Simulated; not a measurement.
## Calculated with an electronic-structure code: NaLuS2, relaxation

The command:

```bash
dft run input.yaml --threads 2 --pin off --max-ram 3584MiB --backend cpu --events-out ev --progress --plain --runs-dir out
```

input.yaml:

```yaml
crystal:
  lattice:
    - [3.946146, 0.0, 0.0]
    - [-1.973073, 3.417465, 0.0]
    - [0.0, -2.278306, 6.710619]
  atoms:
    - { symbol: Lu, position: [0.5, 0.0, 0.5] }
    - { symbol: Na, position: [0.0, 0.0, 0.0] }
    - { symbol: S, position: [0.24146, 0.48292, 0.72438] }
    - { symbol: S, position: [0.75854, 0.51708, 0.27562] }
  symmetry: { tolerance: 0.0003 }
kpoints:
  mp_grid: { grid: [7, 7, 7], shift: [0, 0, 0] }
magnetization:
  spin_polarized: false
scf:
  occupations: { method: fermi_dirac }
  lower_state_search: "off"
hamiltonian:
  pseudopotentials: { kind: paw }
  xc: r2scan
basis:
  ecutwfc: 500
  fft_grid_basis: typed
relax:
  max_steps: 40
  cell: { p_target: 0.0 }
output:
  forces: true
  stress: true
  eigenvalues: true
  bader: true
  populations: true
  elf: true
  write_potential: true
  volumetric_format: npy
  dos:
    e_range: [-12, 8]
    de: 0.05
    projected: { site_lists: { Lu: [Lu], Na: [Na], S: [S] } }
checkpoint:
  read: saved_state
```

Origin of the cell: a database entry, scaled a little.

The smearing width isn't typed, so it takes its default of 0.1 eV.

The saved state is a converged single point of the same cell.

Steps («new basis» is an SCF on plane waves selected anew at the same cell):

| step | ΔF (meV/atom) | max force component (eV/Å) | P (GPa) | volume (Å³) | SCF iterations | step was |
| --- | --- | --- | --- | --- | --- | --- |
| 1 | 0.0 | 0.282 | -2.92 | 90.50 | 6 | accepted |
| 2 | 7.1 | 0.794 | 3.41 | 84.40 | 8 | rejected |
| 3 | -9.1 | 0.085 | -0.84 | 87.50 | 10 | accepted |
| 4 | -9.9 | 0.002 | -0.03 | 86.43 | 6 | accepted |
| 5 | -9.8 | 0.002 | -0.03 | 86.43 | 7 | new basis |

Step 1, with forces in eV/Å:

```xyz
4
Lattice="3.946 0.000 0.000 -1.973 3.417 0.000 0.000 -2.278 6.711" Properties=species:S:1:pos:R:3:forces:R:3 pbc="T T T" step=1
Lu    1.973   -1.139    3.355    0.000    0.000    0.000
Na    0.000    0.000    0.000    0.000    0.000    0.000
S     0.000    0.000    4.861    0.000    0.000   -0.282
S     1.973    1.139    1.850    0.000    0.000    0.282
```

Step 3, with forces in eV/Å:

```xyz
4
Lattice="3.899 0.000 0.000 -1.949 3.376 0.000 0.000 -2.251 6.647" Properties=species:S:1:pos:R:3:forces:R:3 pbc="T T T" step=3
Lu    1.949   -1.125    3.324    0.000    0.000    0.000
Na    0.000    0.000    0.000    0.000    0.000    0.000
S     0.000    0.000    4.815    0.000    0.000   -0.085
S     1.949    1.125    1.832    0.000    0.000    0.085
```

Step 5, with forces in eV/Å:

```xyz
4
Lattice="3.886 0.000 0.000 -1.943 3.365 0.000 0.000 -2.244 6.609" Properties=species:S:1:pos:R:3:forces:R:3 pbc="T T T" step=5
Lu    1.943   -1.122    3.304    0.000    0.000    0.000
Na    0.000    0.000    0.000    0.000    0.000    0.000
S     0.000    0.000    4.787    0.000    0.000   -0.002
S     1.943    1.122    1.822    0.000    0.000    0.002
```

* Free energy lowered by: 9.8 meV/atom
* Volume change: -4.49 %
* Final pressure: -0.03 GPa
* Relaxation steps listed: 5

Caveats: no spin-orbit coupling, though heavy elements are present; the relaxation held the start's symmetry, so the end may be a saddle point.

Time: 60 s on 2 threads of Arm Neoverse V2 (shared host), peak memory 0.68 GiB, from a saved density.
